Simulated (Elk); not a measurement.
RbCl under changes of volume

One of the cells (35.094 Å³/atom); the others are scaled copies at fixed shape and fractional positions:

```
Rb Cl
1.0
     0.00000    3.27400    3.27400
     3.27400    0.00000    3.27400
     3.27400    3.27400    0.00000
Rb Cl
1 1
Direct
  0.00000 0.00000 0.00000
  0.50000 0.50000 0.50000
```

| Property | Result |
| --- | --- |
| Program | Elk 11.2.3 (patched build) |
| Functional | PBEsol |
| Potentials or basis | APW+lo converged |
| rgkmax | 10 |
| k mesh | 7 × 7 × 7 |
| Occupations | fermi-dirac, width 0.05 eV |
| Spin | no spin polarisation |

```tsv
volume (Å³/atom)	energy over the lowest point (meV/atom)	gap on the mesh (eV)
32.989	6.84	5.08
33.690	2.80	5.02
34.392	?	?
35.094	0.00	4.89
35.796	0.85	4.84
36.498	2.96	4.78
37.200	6.19	4.73
```

Task: What does the run at 34.392 Å³/atom give?

Result: Energy over the lowest point 0.59 meV/atom; gap on the mesh 4.95 eV.

Worked out: A Birch-Murnaghan fit of order 3 (a polynomial in V^(-2/3)) to the other rows has its minimum at 35.02 Å³/atom with B0 = V·E''(V) = 16.5 GPa and B' = 5.2. It gives 0.59 meV/atom at 34.392 Å³/atom, against the run's 0.59. A straight line through the other rows of the gap, of slope -2.94 eV per unit of ln V (its deformation potential), gives 4.96 eV, against the run's 4.95.

Energies are extrapolated to zero smearing.

Caveats: an odd mesh through Γ misses points on the zone boundary, where band edges often lie (some runs). Spin-orbit coupling on Rb is left out.

Time and hardware: 7 timed runs behind this (PBEsol equation of state; inputs of 2 atoms) needed 40 to 48 s of wall time each (median 44 s), on 2 threads of Arm Neoverse V2. Launch command: `OMP_NUM_THREADS=2 elk`. The hosts were shared with other jobs.
